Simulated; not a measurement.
A run of the program:

input.yaml

```yaml
crystal:
  lattice:
    - [3.45550647, 0.0, 0.0]
    - [0.0, 3.45550647, 0.0]
    - [0.0, 0.0, 3.45550647]
  atoms:
    - { symbol: Tb, position: [0.5, 0.5, 0.5], spin: 6.0 }
    - { symbol: Cu, position: [0.0, 0.0, 0.0], spin: 0.6 }
hamiltonian:
  xc: pbe
  pseudopotentials: { kind: paw }
  hubbard:
    sites:
      - { species: Cu, l: d, u_eff: 4.0 }
      - { species: Tb, l: f, u_eff: 4.0 }
magnetization:
  spin_polarized: true
kpoints:
  mp_grid: { grid: [6, 6, 6] }
scf:
  occupations: { method: fermi_dirac, width: 0.05 }
output:
  forces: true
  stress: true
  eigenvalues: true
```

Potentials or basis: built-in PAW.

The run is started by

```sh
$ dft run input.yaml --threads 2 --pin off --max-ram 5632MiB --backend cpu --events-out ev --progress --plain --runs-dir out
```

Hardware: 2 threads of Arm Neoverse V1, with other jobs on the host.

Task: Estimate the wall time of this run.

Result: It took 59 s on 2 threads of Arm Neoverse V1, with other jobs on the host, peak memory 0.58 GiB. Counts: scf iterations 51, plane waves 799, k points 20, bands 27.
